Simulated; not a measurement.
The system is CdS (Greenockite).

```
Cd S
1.0
     4.15000    0.00000    0.00000
    -2.07500    3.59401    0.00000
     0.00000    0.00000    6.73700
Cd S
2 2
Direct
  0.66667 0.33333 0.50000
  0.33333 0.66667 0.00000
  0.66667 0.33333 0.87500
  0.33333 0.66667 0.37500
```

Base run:

* Program: an electronic-structure code
* Functional: PBEsol
* Potentials or basis: all-electron LAPW, scalar-relativistic
* Cutoff: 227 eV (chosen from the basis error)
* Basis error allowed: 0.002 eV/atom
* k mesh: 7 × 7 × 4
* Occupations: fermi-dirac, width 0.05 eV
* Spin: no spin polarisation

Its results: band gap on the k mesh 1.06 eV, direct; pressure -1.0 GPa; largest force 0.065 eV/Å.

**Question.** The run is repeated on the same cell with these changes: functional from PBEsol to r2SCAN. What comes out?

**Answer.** Band gap on the k mesh 1.66 eV, direct; pressure 0.7 GPa; largest force 0.071 eV/Å.

r2SCAN gives the wider gap, since meta-GGAs in the generalised Kohn-Sham scheme recover part of the derivative discontinuity.

Wall-clock times with 4 atoms in the input: PBEsol band structure, 17 s; r2SCAN band structure, 18 s. They ran on 2 threads of Intel Xeon at 2.6 GHz (Ice Lake). The times give a sense of scale, and aren't a controlled comparison. The hosts were shared, so the times are rough. The program was a development build.
